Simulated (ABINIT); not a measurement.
## TaN: single point with PBE

The system is TaN.

```xyz
2
Lattice="0.0000 2.1790 2.1790 2.1790 0.0000 2.1790 2.1790 2.1790 0.0000" Properties=species:S:1:pos:R:3 pbc="T T T"
Ta    2.2481    2.1748    2.1581
N     0.0021    0.0286    0.0338
```

The cell isn't the ideal one: atoms moved at random, drawn with an rms of 0.05 Å.

```json
{
  "Program": "ABINIT 10.8.3 (patched build)",
  "Task": "single point",
  "Functional": "PBE",
  "Potentials or basis": "JTH PAW PBE v2.0",
  "Cutoff": "707 eV",
  "k mesh": "10 × 10 × 10",
  "Occupations": "fermi-dirac, width 0.05 eV",
  "Spin": "no spin polarisation",
  "Fine-grid cutoff": "1306.15 eV"
}
```

- Pressure: 15.9 GPa
- Largest force: 0.906 eV/Å
- Band gap on the k mesh: none (metal or under the smearing width)
- Valence electrons inside the program's atomic spheres: Ta 10.81; N 2.60

Forces on the atoms (eV/Å):
```
Ta  -0.654  0.321  0.539
N    0.654 -0.321 -0.539
```

Stress tensor (GPa, compression positive):
```
16.61  0.24  0.40
 0.24 15.05 -0.17
 0.40 -0.17 15.94
```

Levels at points of the mesh, in eV from the Fermi level:
| k point | band 5 | band 6 | band 7 | band 8 | band 9 | band 10 | band 11 | band 12 | band 13 |
| --- | --- | --- | --- | --- | --- | --- | --- | --- | --- |
| (0.00, 0.00, 0.00) | -19.08 | -4.21 | -4.13 | -4.09 | -2.17 | -2.04 | -1.86 | 0.16 | 0.26 |
| (0.50, 0.00, 0.00) | -15.96 | -10.58 | -7.81 | -7.81 | 1.98 | 2.00 | 2.06 | 3.95 | 7.83 |
| (0.00, 0.50, 0.00) | -15.94 | -10.60 | -7.77 | -7.73 | 1.91 | 1.95 | 2.08 | 3.78 | 7.77 |
| (0.50, 0.50, 0.00) | -17.83 | -6.72 | -5.96 | -4.75 | -4.40 | 2.25 | 3.69 | 3.69 | 4.74 |
| (0.00, 0.00, 0.50) | -15.95 | -10.60 | -7.79 | -7.75 | 1.92 | 1.95 | 2.10 | 3.82 | 7.81 |
| (0.50, 0.00, 0.50) | -17.83 | -6.72 | -6.04 | -4.76 | -4.31 | 2.26 | 3.69 | 3.70 | 4.75 |
| (0.00, 0.50, 0.50) | -17.83 | -6.71 | -5.90 | -4.74 | -4.47 | 2.24 | 3.69 | 3.69 | 4.72 |
| (0.50, 0.50, 0.50) | -15.94 | -10.60 | -7.77 | -7.73 | 1.91 | 1.95 | 2.08 | 3.77 | 7.69 |

Run time: 5.3 min on 1 thread of Arm Neoverse V2, with other jobs on the host, peak memory 0.31 GiB.

The run has no spin-orbit coupling, so splittings on Ta are missing.
